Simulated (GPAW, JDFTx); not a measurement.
This is a calculation of RbAu for GPAW 26.7.0 (ASE script). Atoms were shifted at random by some hundredths of an Å from the given cell, which wasn't relaxed again for these runs. 

Contents of run.py:

```python
from ase import Atoms
from ase.dft.bandgap import bandgap
from ase.io import write
from ase.units import GPa
from gpaw import GPAW, PW, setup_paths

setup_paths.insert(0, '.')

atoms = Atoms(['Au', 'Rb'],
              cell=[[4.098, 0.0, 0.0],
                    [0.0, 4.098, 0.0],
                    [0.0, 0.0, 4.098]],
              scaled_positions=[[0.000455, 0.000911, -0.001016],
                                [0.498887, 0.502004, 0.490601]],
              pbc=True)

calc = GPAW(mode=PW(600),
            xc='PBEsol',
            kpts={'size': (7, 7, 7), 'gamma': True},
            occupations={'name': 'fermi-dirac', 'width': 0.05},
            nbands=20,
            convergence={'density': 1e-05, 'energy': 1e-05},
            maxiter=150,
            txt='gpaw.txt')
atoms.calc = calc
energy = atoms.get_potential_energy()
forces = atoms.get_forces()
stress = atoms.get_stress()
calc.write('gs.gpw')
write('result.traj', atoms)
print(f'Energy: {energy:.6f} eV')
print('Forces (eV/A):')
print(forces.round(4))
print('Stress (GPa):', (stress / GPa).round(3))
print('Fermi level:', round(calc.get_fermi_level(), 4), 'eV')
print(f'Gap: {bandgap(calc)[0]:.4f} eV, direct: {bandgap(calc, direct=True)[0]:.4f} eV')
```

Potentials or basis: PAW data sets generated in the run's folder for this functional, pw.

Run with:

```sh
$ gpaw-setup -f PBEsol Au Rb
$ OMP_NUM_THREADS=1 python run.py
```

What does the same run look like in JDFTx 1.7.0 (patched build)? Potentials or basis there: PseudoDojo-SR-PBEsol-0.4.1-standard with smoothed tails, cutoff 1034 eV.

As run (cutoffs and basis follow the program's own potentials, and thresholds, step limits or extra output files can differ):

Contents of RbAu.in:

```
lattice \
    7.7440976587     0.0000000000     0.0000000000 \
    0.0000000000     7.7440976587     0.0000000000 \
    0.0000000000     0.0000000000     7.7440976587
coords-type Lattice
ion Au     0.0004550000     0.0009110000    -0.0010160000 1
ion Rb     0.4988870000     0.5020040000     0.4906010000 1

ion-species pseudo/Au.upf
ion-species pseudo/Rb.upf
elec-cutoff 38 304
elec-ex-corr gga-PBEsol
kpoint-folding 7 7 7
elec-smearing Fermi 0.0018374661
elec-n-bands 21
electronic-SCF nIterations 100 energyDiffThreshold 1e-09
electronic-minimize nIterations 30 energyDiffThreshold 1e-7
converge-empty-states yes
forces-output-coords Cartesian

dump-name run.$VAR
dump End Ecomponents EigStats BandEigs Kpoints Forces Stress ElecDensity Dtot KEdensity
```

Potentials or basis: PseudoDojo-SR-PBEsol-0.4.1-standard with smoothed tails.

The run is started by

```sh
$ jdftx -c 1 -i RbAu.in -o RbAu.out
```

Both were run:

|  | GPAW | JDFTx |
| --- | --- | --- |
| Pressure | -0.7 GPa | -0.8 GPa |
| Energy over the undisturbed cell | 0.3 meV/atom | 0.3 meV/atom |

The potentials hold 20 and 28 valence electrons a cell.

Pressure is positive in compression.

Wall time with 2 atoms in the input: PBEsol single point in GPAW, 2 min on one thread of Arm Neoverse V1. The hosts were shared with other jobs, which can slow a run.
